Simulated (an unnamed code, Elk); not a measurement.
# Deforming SrO

```
CELL_PARAMETERS angstrom
0.00000 2.56980 2.56980
2.56980 0.00000 2.56980
2.56980 2.56980 0.00000
ATOMIC_POSITIONS crystal
Sr 0.00000 0.00000 0.00000
O 0.50000 0.50000 0.50000
```

Atoms are numbered in the order listed.

The cell is COD entry 1100027, as deposited and not checked against the literature; nothing was relaxed. It is an old determination, and later ones may differ.

The calculation used DFT, PBE, all-electron APW+lo, Dirac cores, scalar-relativistic bands (Elk 11.2.3 with local patches).

The runs use a Γ-centred 9×9×9 k mesh, Fermi–Dirac smearing of 0.0136 eV, R·Kmax = 8 on the mean sphere radius, lmax = 10, no spin polarisation; local orbitals for empty d or f shells were added to the species files; the unnamed code's LAPW agrees with Elk's plain run of this crystal within 0.15 eV in the gap (where the two part, Elk's levels and gaps are left out).

Semilocal functionals give too small gaps.

x, y and z are the Cartesian axes of the cell as listed; fractional coordinates follow a strain, and an engineering shear is twice the off-diagonal strain component.

Vzz stands for the principal value of largest size of the field-gradient tensor, whatever its axis.

Spin–orbit coupling is left out, which moves gradients at and beside heavy atoms by some per cent and at worst by a factor of two.

With equal xy, yz and zx engineering shear strains of -3 %: Vzz in 10²¹ V/m²: Sr1 0 → 2.10 (η = 0.00), O2 0 → -0.27 (η = 0.00); gap on the k mesh 3.39 → 3.31 eV.

(1) With this change (equal xy, yz and zx engineering shear strains of -1 %), what becomes of the field gradients and gap?

(2) With this change (equal xy, yz and zx engineering shear strains of +2 %), what becomes of the field gradients and gap?

(3) With this change (equal xy, yz and zx engineering shear strains of -2 %), what becomes of the field gradients and gap?

(4) With this change (equal xy, yz and zx engineering shear strains of +3 %), what becomes of the field gradients and gap?

Answers

(1) Vzz in 10²¹ V/m²: Sr1 0 → 0.73 (η = 0.00), O2 0 → -0.10 (η = 0.00); gap on the k mesh 3.39 → 3.36 eV.

(2) Vzz in 10²¹ V/m²: Sr1 0 → -1.42 (η = 0.00), O2 0 → 0.22 (η = 0.00); gap on the k mesh 3.39 → 3.36 eV.

(3) Vzz in 10²¹ V/m²: Sr1 0 → 1.42 (η = 0.00), O2 0 → -0.19 (η = 0.00); gap on the k mesh 3.39 → 3.34 eV.

(4) Vzz in 10²¹ V/m²: Sr1 0 → -2.15 (η = 0.00), O2 0 → 0.35 (η = 0.00); gap on the k mesh 3.39 → 3.34 eV.

Wall time of the runs with 2 atoms in the input: unnamed code, 9.4 s. They ran on one thread of Arm Neoverse N1 or Arm Neoverse V1 (where recorded). The times give a sense of scale. Some hosts were shared with other jobs. The unnamed code was a development build.
